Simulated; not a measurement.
**LaPO4: what each run costs**

Cell: 24 atoms, space group P2_1/c, a = 6.503 Å, b = 7.071 Å, c = 8.280 Å, α = 90.00°, β = 126.59°, γ = 90.00°.

All runs are DFT with the program on 1 thread of Intel Xeon Platinum 8259CL CPU @ 2.50GHz (Skylake/Cascade Lake) (x86_64; 32 cores open to the job, memory cap 3.0 GiB, no GPU), a shared host.

Question: Rank the runs by wall time, shortest first.
A. single point at relaxed positions, PBE with spin–orbit coupling, 420 eV, 5×3×4 k-points, smearing 0.02 eV
B. relaxation of the ions, PBE, 420 eV, 5×3×4 k-points, smearing 0.02 eV
C. single point, PBE, 420 eV, 5×3×4 k-points, smearing 0.02 eV
D. single point at relaxed positions, r2SCAN, 500 eV, 5×3×4 k-points, smearing 0.02 eV

Answer: C (99 s, 1.1 GiB), D (3.3 min, 1.7 GiB), B (5 min, 1.1 GiB), A (15 min, 2.6 GiB).
